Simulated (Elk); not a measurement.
CdSe under changes of volume

One of the cells (28.942 Å³/atom); the others are scaled copies at fixed shape and fractional positions:

```
Cd Se
1.0
     0.00000    3.07027    3.07027
     3.07027    0.00000    3.07027
     3.07027    3.07027    0.00000
Cd Se
1 1
Direct
  0.00000 0.00000 0.00000
  0.25000 0.25000 0.25000
```

Measurements of this composition are mostly on another form, of space group No. 186.

* Program: Elk 11.2.3 (patched build)
* Functional: LDA
* Potentials or basis: APW+lo converged
* rgkmax: 10
* k mesh: 8 × 8 × 8
* Occupations: fermi-dirac, width 0.05 eV
* Spin: no spin polarisation

```tsv
volume (Å³/atom)	energy over the lowest point (meV/atom)	gap on the mesh (eV)
27.206	0.00	0.40
27.784	2.78	0.35
28.363	?	?
28.942	19.63	0.27
29.521	32.79	0.23
30.100	48.68	0.19
30.679	66.92	0.16
```

**Question.** What does the run at 28.363 Å³/atom give?

**Answer.** Energy over the lowest point 9.48 meV/atom; gap on the mesh 0.31 eV.

Worked out: A Birch-Murnaghan fit of order 3 (a polynomial in V^(-2/3)) to the other rows has its minimum at 27.12 Å³/atom, just outside them, with B0 = V·E''(V) = 58 GPa and B' = 4.8. It gives 9.48 meV/atom at 28.363 Å³/atom, against the run's 9.48. A straight line through the other rows of the gap, of slope -2 eV per unit of ln V (its deformation potential), gives 0.31 eV, against the run's 0.31.

Energies are extrapolated to zero smearing.

Caveats: some core charge leaks from the spheres.

Spin-orbit coupling on Cd, Se is left out.

Cost: 7 timed runs behind this (LDA equation of state; inputs of 2 atoms) took 91 s to 1.7 min of wall time each (median 1.7 min), on 4 threads of Arm Neoverse V1. Launch command: `OMP_NUM_THREADS=4 elk`. The hosts were shared with other jobs, which can slow a run.
